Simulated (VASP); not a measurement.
Set up this calculation in VASP 6.6.1, as the native input.

```yaml
Task: electric field gradients
Functional: PBE
Potentials_or_basis: VASP PAW PBE potentials, release 64 (Mg, Mn_pv, Ge_d)
Cutoff: 520 eV
k_mesh: 8 × 8 × 5
Occupations: fermi-dirac, width 0.03 eV
Spin: collinear spin, typed start
Starting_moments: "[0.0, 0.0, 4.0, 4.0, 0.0, 0.0] μB"
Dipole_correction: no
Further_INCAR_settings: ALGO = Normal; EDIFF = 1e-08; NBANDS = 42
```

The structure of MgMnGe lies in POSCAR:

```
MgMnGe
1.0
    3.9700000000      0.0000000000      0.0000000000
    0.0000000000      3.9700000000      0.0000000000
    0.0000000000      0.0000000000      6.5520000000
Mg Mn Ge
2 2 2
Direct
    0.5000000000      0.0000000000      0.1623000000
    0.0000000000      0.5000000000      0.8377000000
    0.0000000000      0.0000000000      0.5000000000
    0.5000000000      0.5000000000      0.5000000000
    0.5000000000      0.0000000000      0.7483000000
    0.0000000000      0.5000000000      0.2517000000
```

The input as run:

INCAR

```
SYSTEM = MgMnGe
  PREC = Accurate
  ENCUT = 520
  EDIFF = 1E-8
  ISMEAR = -1
  SIGMA = 0.03
  LREAL = .False.
  LASPH = .True.
  NELM = 150
  ALGO = Normal
  ISIF = 2
  LWAVE = .False.
  LCHARG = .False.
  ISPIN = 2
  MAGMOM = 0 0 4 4 0 0
  LORBIT = 11
  LMAXMIX = 4
  GGA = PE
  LEFG = .True.
  NBANDS = 42
```

KPOINTS

```
Automatic mesh
0
Gamma
  8 8 5
  0 0 0
```

Potentials or basis: VASP PAW PBE potentials, release 64 (Mg, Mn_pv, Ge_d).

Launch:

```bash
$ cat potpaw_PBE.64/Mg/POTCAR potpaw_PBE.64/Mn_pv/POTCAR potpaw_PBE.64/Ge_d/POTCAR > POTCAR
$ mpirun -np 1 vasp_std > vasp.out
```

Results of the run:

The pressure is -4.2 GPa, the largest force is 0.769 eV/Å and the band gap on the k mesh is none (metal or under the smearing width). The net moment is 4.68 μB per cell. The site moments are Mg -0.01; Mn +2.48; Ge -0.12 μB and the valence electrons inside the program's atomic spheres are Mg 0.34; Mn 11.62; Ge 12.43.

Wall time 3.1 min on 1 thread of Intel(R) Xeon(R) 6975P-C (Granite Rapids) (shared host), peak memory 0.43 GiB.
